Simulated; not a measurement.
Theory: DFT PBE, scalar-relativistic, plane waves, PAW. Settings: cutoff 420 eV, Γ-centred meshes no coarser than 0.19 Å⁻¹ for metals and 0.3 Å⁻¹ for insulators (2π included), Gaussian smearing.

These are static lattice energies at zero pressure. Larger cells and other orderings weren't all tried, so the list isn't exhaustive. The k mesh leaves about 4 meV/atom of noise in metals. Spin–orbit coupling is left out. No run with spin kept a moment.

Which is lower for TaV₂, the cubic Laves (C15) or the MoSi2 (C11b) structure, and by how much?

The cubic Laves (C15) structure, by 129 meV/atom. It takes 15.1 Å³/atom against 15.1.

Timing: 5 of the runs behind this (PBE cell relaxation) took 8.2 s to 6.6 min of wall time each (median 2.1 min), on 1 to 4 threads of various Arm Neoverse and Intel Xeon processors (where recorded). Some shared hosts; development build.
